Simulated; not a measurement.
The system is MnAlGe.

```
Ge Mn Al
1.0
     3.91400    0.00000    0.00000
     0.00000    3.91400    0.00000
     0.00000    0.00000    5.93300
Ge Mn Al
2 2 2
Direct
  0.00000 0.50000 0.72000
  0.50000 0.00000 0.28000
  0.50000 0.50000 0.00000
  0.00000 0.00000 0.00000
  0.00000 0.50000 0.27300
  0.50000 0.00000 0.72700
```

Alike in all runs: program unnamed; functional PBEsol; potentials or basis built-in PAW; cutoff 420 eV (not typed: the program's choice for these potentials); k mesh 6 × 6 × 4; occupations fermi-dirac, width 0.05 eV.

The same cell was started in several ways:

| start | free energy over the lowest (meV/atom) | net moment (μB) | site or absolute moments (μB) | gap |
| --- | --- | --- | --- | --- |
| collinear spin, ferromagnetic start of up to 8 μB; fixed moment 16 | 3152.5 | 16.00 | Ge +0.75; Mn +4.47; Al +0.62 | - |
| collinear spin, ferromagnetic start of up to 3 μB; fixed moment 6 | 100.1 | 6.00 | Ge -0.01; Mn +2.78; Al +0.00 | - |
| collinear spin, ferromagnetic start of up to 5 μB; fixed moment 10 | 792.8 | 10.00 | Ge +0.25; Mn +3.68; Al +0.22 | - |
| collinear spin, ferromagnetic start of up to 1 μB; fixed moment 2 | 40.1 | 2.00 | Ge -0.05; Mn +1.11; Al -0.03 | - |
| collinear spin, ferromagnetic start of up to 4 μB; fixed moment 8 | 340.2 | 8.00 | Ge +0.11; Mn +3.31; Al +0.09 | - |
| collinear spin, ferromagnetic start of up to 6 μB; fixed moment 12 | 1424.1 | 12.00 | Ge +0.41; Mn +3.98; Al +0.35 | - |
| collinear spin, ferromagnetic start of up to 2 μB; fixed moment 4 | 0.0 | 4.00 | Ge -0.05; Mn +1.99; Al -0.02 | - |
| collinear spin, program default start; fixed moment 0 | 89.9 | 0.00 | - | - |

All polarised runs hold their moment fixed, so the table maps the energy against it. A still lower state may exist.

Caveats: the total moment is fixed, so each spin has its own Fermi level; forces of over 1 eV/Å show positions far from the minimum, so gaps and moduli don't describe the material at rest (some runs).

Timing: 8 timed runs behind this (PBEsol single point; inputs of 6 atoms) took 6.1 to 9.9 s of wall time each (median 8.5 s), on 2 threads of Intel Xeon Platinum 8259CL (Skylake/Cascade Lake). Launch command: `dft run input.yaml --threads 2 --pin off --max-ram 5632MiB --backend cpu --events-out ev --progress --plain --runs-dir out`. The hosts were shared with other jobs. The program was a development build.
